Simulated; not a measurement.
# NiO (Fm-3m): settings compared, part 2 of 2

Earlier steps stand in the parts before.

## (4) Elastic constants, PBE, collinear spin, ferromagnetic start

input.yaml

```yaml
crystal:
  lattice:
    - [0.0, 2.0859016414, 2.0859016414]
    - [2.0859016414, 0.0, 2.0859016414]
    - [2.0859016414, 2.0859016414, 0.0]
  atoms:
    - { symbol: Ni, position: [0.0, 0.0, 0.0], spin: 1.0 }
    - { symbol: O, position: [0.5, 0.5, 0.5] }
kpoints:
  mp_grid: { grid: [8, 8, 8] }
scf:
  occupations: { method: fermi_dirac, width: 0.05 }
hamiltonian:
  xc: pbe
  pseudopotentials: { kind: all_electron, lapw: { basis_error: 0.001 } }
magnetization:
  spin_polarized: true
output:
  forces: true
  stress: true
elastic:
  mode: relaxed_ion
  stencil: two_point
```

Potentials or basis: all-electron LAPW, scalar-relativistic.

The run is started by

```bash
$ dft run input.yaml --threads 2 --pin off --max-ram 6144MiB --backend cpu --events-out ev --progress --plain --runs-dir out
```

What it wrote:

```text
Warning: RAYON_NUM_THREADS=2 ignored (pool sized by the plan → 2); use --threads N
LAPW: plane waves up to 10.301 Å⁻¹, error target 1.0e-3 eV per atom; small_component_spin mean_spin; O in spheres of 0.913 Å, 8 of its electrons in bands, Dirac shells []; Ni in spheres of 1.111 Å, 18 of its electrons in bands, Dirac shells [] (how accurate: hamiltonian.pseudopotentials.lapw.basis_error, Limitations)
Engine: dft, aarch64-unknown-linux-gnu
Pseudopotentials: kind: all_electron
Pseudopotential: Ni, LAPW, valence charge 18, lapw/all_electron/scalar/gaussian/Ni, Koelling and Harmon's equation, gaussian nucleus
Pseudopotential: O, LAPW, valence charge 8, lapw/all_electron/scalar/gaussian/O, Koelling and Harmon's equation, gaussian nucleus
Functional definition: PBE
  parameter kappa = 0.804
  parameter beta = 0.06672455060314922
  exchange = pbe_x(kappa = kappa, mu = beta*pi^2/3)
  correlation = pbe_c(beta = beta)
Crystal: 2 atoms, lattice volume = 18.151 Å³
Basis set: ecut = 404.29896542216613 eV, 331 PW (Γ), exchange–correlation at level 2
Bands: 18, of which v1, the nominal top of the filled ones, is band 13 counted from 1 (12 counted from 0)
Symmetry: 48 space group operations
Space group: Fm-3m (ITA 225), of the structure as read, at distance tolerance 2.6e-5 Å
Magnetic group: BNS 225.116 (UNI 1618), of the structure as read, at distance tolerance 2.6e-5 Å
k-points: 29 of 512
Non-local potential: Ni, projectors of the file, none
Non-local potential: O, projectors of the file, none
Initial density: superposition of atomic densities (chi_scale 0.1, normalization cell, long waves kept (reshape's long-wave potential 0.00 eV rms))
Starting moments: Σ|m| = 1 μB on 1 of 2 sites
Initial wavefunctions: plane waves of lowest kinetic energy (no species holds an atomic orbital)
Functional: x = pbe(κ = 0.804, μ = 0.2195149727645171), c = pbe(β = 0.06672455060314922)
SCF 1 converged in 14 iterations: F = -43429.776352 eV  dr2 = 1.01e-9
[... 98 lines left out ...]
  E_atoms      = -43416.659407  (free atoms, spherical and without spin; not in F)
  Σ components = -43429.776352   (vs F -43429.776352, Δ=0.00e0)
  Basis errors (estimates in eV, not in F): energy 3.9e-4 per atom: plane waves 3.5e-4 (2.0e-4 summed), levels above the bands 1.0e-143, relativity 5.4e-8, radial functions 4.1e-5, core shells 8.1e-9; eigenvalues (radial functions only) 4.7e-7; not estimated: angular momenta, meshes, grids; target (lapw.basis_error) 1.0e-3; muffin-tin radii O 0.913 Å, Ni 1.111 Å
--- Forces (eV/Å), atoms counted from 1 ---
  atom   1  Ni    -0.00000000    -0.00000000     0.00000000
  atom   2  O      0.00000000    -0.00000000    -0.00000000
  max |Σ_I F_I| component: 2.35e-30 eV/Å
--- Stress (GPa, compression-positive) ---
        6.848138       0.000000       0.000000
        0.000000       6.848138       0.000000
        0.000000       0.000000       6.848138
  P = ⅓ Tr σ = 6.8481 GPa (68.481 kbar)
--- Band table (eV; the first three rows and the last of 58) ---
  k-point 0 ↑: bands = ["-492.0607", "-89.8532", "-50.2272", "-50.2272", "-50.2272", "-5.7903", "11.3793", "11.3793", "11.6023", "11.6023", "11.6023", "11.9322", "11.9322", "11.9322", "16.1207", "32.3895", "33.4506", "33.4506"]
  k-point 1 ↑: bands = ["-492.0607", "-89.8528", "-50.2317", "-50.2279", "-50.2279", "-5.6138", "10.2781", "10.3665", "10.3665", "11.9635", "11.9635", "12.3149", "12.7476", "12.7476", "17.1321", "29.6596", "32.8041", "32.8041"]
  k-point 2 ↑: bands = ["-492.0607", "-89.8518", "-50.2426", "-50.2294", "-50.2294", "-5.1538", "8.4009", "9.4420", "9.4420", "12.2316", "12.2316", "12.6317", "13.8174", "13.8174", "18.8515", "26.7507", "30.8625", "30.8625"]
  k-point 28 ↓: bands = ["-491.8035", "-87.9475", "-48.3942", "-48.3942", "-48.3852", "-3.6911", "8.8278", "8.8278", "9.4432", "13.5273", "13.5273", "13.8601", "14.9621", "15.7012", "23.6262", "25.5963", "25.5963", "28.3628"]
--- Elastic constants: 2 strain directions × 2 members + reference (group order 48) ---
  dense FFT box of the reference and of every strained cell: 20×20×20
  strains applied: 11, 23; error gains: componentwise 1.00 (the most a stress slope's error grows in a printed constant), spectral 1.73 (1 for all six strains in a standard setting)
  C = ∂σ_k/∂η_j (tension-positive GPa; Voigt order 11 22 33 23 13 12):
       312.663    157.232    157.232     -0.000     -0.000      0.000
       157.232    312.663    157.232      0.000     -0.000      0.000
       157.232    157.232    312.663      0.000      0.000     -0.000
         0.000      0.000     -0.000     57.856     -0.000     -0.000
         0.000     -0.000     -0.000      0.000     57.856     -0.000
        -0.000      0.000     -0.000     -0.000     -0.000     57.856
  reference stress σ⁰ (GPa):     -6.848     -6.848     -6.848      0.000      0.000     -0.000
  no Pulay correction (none for the plane-wave cutoff is built on LAPW): the batch's stresses and constants are at fixed plane waves
  C* (energy form; C + prestress term) asymmetry max|C*_kj − C*_jk| = 2.842e-14 GPa — a small one proves nothing (zero by symmetry where the batch's group is 432, −43m or m−3m); a large one is finite-difference/SCF noise where every solve meets its electron count
  moduli (Voigt/Reuss/Hill, GPa): K = 209.04/209.04/209.04   G = 65.80/64.44/65.12   E = 176.99   ν = 0.359
  mechanically stable: yes (min eigenvalue of sym C = 57.86 GPa)
  where every solve meets its electron count the energy-path curvature estimates C_jj along a normal strain and C_jj − ¼(σ⁰_aa + σ⁰_bb) along a shear (ab), closely only under elastic.basis: deformed
  strain η (Voigt 11):  stress-route row diagonal C_11 = 312.66 GPa, energy-path curvature d²(F+E_count)/dδ²/Ω₀ = 312.68 GPa
         δ    σ_11 (GPa)             F (eV)   n_scf  n_hpsi   n_pw
    -2.000e-3      -7.4801      -43429.7747290      11   85615    344   relax 0 steps, max|allowed force component| 8.28e-30 eV/Å
     2.000e-3      -6.2294      -43429.7778335      11   85275    344   relax 0 steps, max|allowed force component| 1.97e-31 eV/Å
  strain η (Voigt 23):  stress-route row diagonal C_44 = 57.86 GPa, energy-path curvature d²(F+E_count)/dδ²/Ω₀ = 61.28 GPa
         δ    σ_23 (GPa)             F (eV)   n_scf  n_hpsi   n_pw
    -2.000e-3      -0.1157      -43429.7763382       8  109404    344   relax 0 steps, max|allowed force component| 1.58e-29 eV/Å
     2.000e-3       0.1157      -43429.7763382       8  109258    344   relax 0 steps, max|allowed force component| 1.06e-29 eV/Å
```

elastic_members.tsv:

```text
# convention: tension-positive GPa; Voigt order 11 22 33 23 13 12; engineering shear strains; stresses and constants hold the Pulay correction, whose part of sigma0, of c and of each member's stress the lines and columns named pulay_correction_..._gpa give (of c_energy it is that of c and, on the columns of strains 1 to 3, that of sigma0; of a layer's constants it is that of c in the plane, times a tenth of its plane spacing in ang); where a line pulay_correction_withheld stands none holds it
[... 11 lines left out ...]
3	2.0000000000e-3	-6.8478323131e0	-6.8482732844e0	-6.8482732844e0	1.1571155463e-1	-5.9060835168e-16	6.9483335492e-16	-4.3429776338e4	-4.3429773193e4	8	109258	344	0	1.0649622220e-29	0.0000000000e0	nan	nan	nan	nan	nan	nan	nan	0.0000000000e0
```

Wall time 71 s (2 threads of Arm Neoverse V1, shared host); peak memory 0.55 GiB.

What came out:

| Item | Value |
| --- | --- |
| Free energy | -43429.7764 eV |
| Pressure | 6.8 GPa |
| Band gap on the k mesh | none (metal or under the smearing width) |
| Net moment | 1.83 μB per cell |
| Absolute moment | 1.84 μB per cell |
| Site moments | Ni +1.51; O +0.30 μB |
| Elastic constants C11, C12, C44 | 313, 157, 58 GPa |
| Voigt bulk modulus | 209 GPa |

Levels at points of the mesh, in eV from the Fermi level:
Spin up:
```
             k point  band 10  band 11  band 12  band 13  band 14  band 15  band 16  band 17  band 18
  (0.00, 0.00, 0.00)    -3.07    -3.07    -2.74    -2.74    -2.74     1.45    17.72    18.78    18.78
 (0.00, 0.00, -0.50)    -2.04    -2.04    -1.49     0.20     0.20     5.49     9.91    13.91    13.91
(0.00, -0.50, -0.50)    -3.62    -2.95    -2.38    -1.72    -1.72     6.03    10.50    12.12    16.52
```
Spin down:
```
             k point  band 8  band 9  band 10  band 11  band 12  band 13  band 14  band 15  band 16  band 17
  (0.00, 0.00, 0.00)   -2.54   -2.54    -1.92    -1.92    -1.92    -0.56    -0.56     1.82    17.65    19.01
 (0.00, 0.00, -0.50)   -4.86   -4.86    -1.00    -1.00    -0.63     2.28     2.28     5.68    10.46    14.20
(0.00, -0.50, -0.50)   -3.90   -3.90    -2.91    -0.81    -0.81    -0.12     0.43     6.50    10.88    12.40
```

Elastic tensor in Voigt notation (GPa, in the Cartesian axes of the cell as first typed):
```
313 157 157   0   0   0
157 313 157   0   0   0
157 157 313   0   0   0
  0   0   0  58   0   0
  0   0   0   0  58   0
  0   0   0   0   0  58
```

Caveat: the k mesh is thin for a metal, which can move the energy by tens of meV per atom; a metal's response needs a denser mesh; the cell is more than 3 GPa from zero pressure, which shifts response properties; elastic constants of metals need much finer meshes, so these are rough; a cell with one magnetic atom can't hold antiferromagnetic order, which such compounds often take; semilocal functionals often make such compounds metallic where correlation or magnetic order opens a gap, which also shifts bond lengths.

## (5) Overview

| task | level | k mesh | cutoff (eV) | pressure (GPa) | moment (μB) |
| --- | --- | --- | --- | --- | --- |
| band structure | PBEsol | 11 × 11 × 11 | 378 | -6.8 | 1.48 |
| band structure | BLYP | 11 × 11 × 11 | 378 | 14.3 | 1.73 |
| elastic constants | PBE | 8 × 8 × 8 | 404 | 6.8 | 1.83 |

Alike in all rows: potentials or basis all-electron LAPW, scalar-relativistic; spin collinear, ferromagnetic start; cell as given; smearing fermi-dirac 0.05 eV; basis error allowed 0.001 eV/atom.

The pressure there spans -6.8 GPa (PBEsol) to 14.3 GPa (BLYP); a positive pressure means that this level wants a larger cell, a negative one a smaller.

Caveats: a cell with one magnetic atom can't hold antiferromagnetic order, which such compounds often take; semilocal functionals often make such compounds metallic where correlation or magnetic order opens a gap, which also shifts bond lengths; the k mesh is thin for a metal, which can move the energy by tens of meV per atom (some runs); a metal's response needs a denser mesh (some runs); the cell is more than 3 GPa from zero pressure, which shifts response properties (some runs); elastic constants of metals need much finer meshes, so these are rough (some runs).

Compare energies only between runs with the same functional and basis.

## (6) Comparison with measurements

Step 2. Against the measured gap of NiO, 4.3 eV (quoted in “Local correlations, non-local screening, multiplets, and band formation in NiO”, 2012, arxiv:1210.6675), the calculated 0.00 eV is off by -4.30 eV. So large a miss can be the level of theory's own, or it may mean another phase, state or a wrong row. The value is that of PBEsol, without temperature or zero-point motion. Semilocal functionals fall short of measured gaps as a rule. The run's magnetic order (collinear spin, ferromagnetic start) needn't be the measured crystal's.

Step 3. Against the measured gap of NiO, 4.3 eV (quoted in “Local correlations, non-local screening, multiplets, and band formation in NiO”, 2012, arxiv:1210.6675), the calculated 0.00 eV is off by -4.30 eV. So large a miss can be the level of theory's own, or it may mean another phase, state or a wrong row. The value is that of BLYP, without temperature or zero-point motion. Semilocal functionals fall short of measured gaps as a rule. The run's magnetic order (collinear spin, ferromagnetic start) needn't be the measured crystal's.

Step 4. Against the measured gap of NiO, 4.3 eV (quoted in “Local correlations, non-local screening, multiplets, and band formation in NiO”, 2012, arxiv:1210.6675), the calculated 0.00 eV is off by -4.30 eV. So large a miss can be the level of theory's own, or it may mean another phase, state or a wrong row. The value is that of PBE on a finite k mesh, which can miss the band edges, without temperature or zero-point motion. Semilocal functionals fall short of measured gaps as a rule. The run's magnetic order (collinear spin, ferromagnetic start) needn't be the measured crystal's.
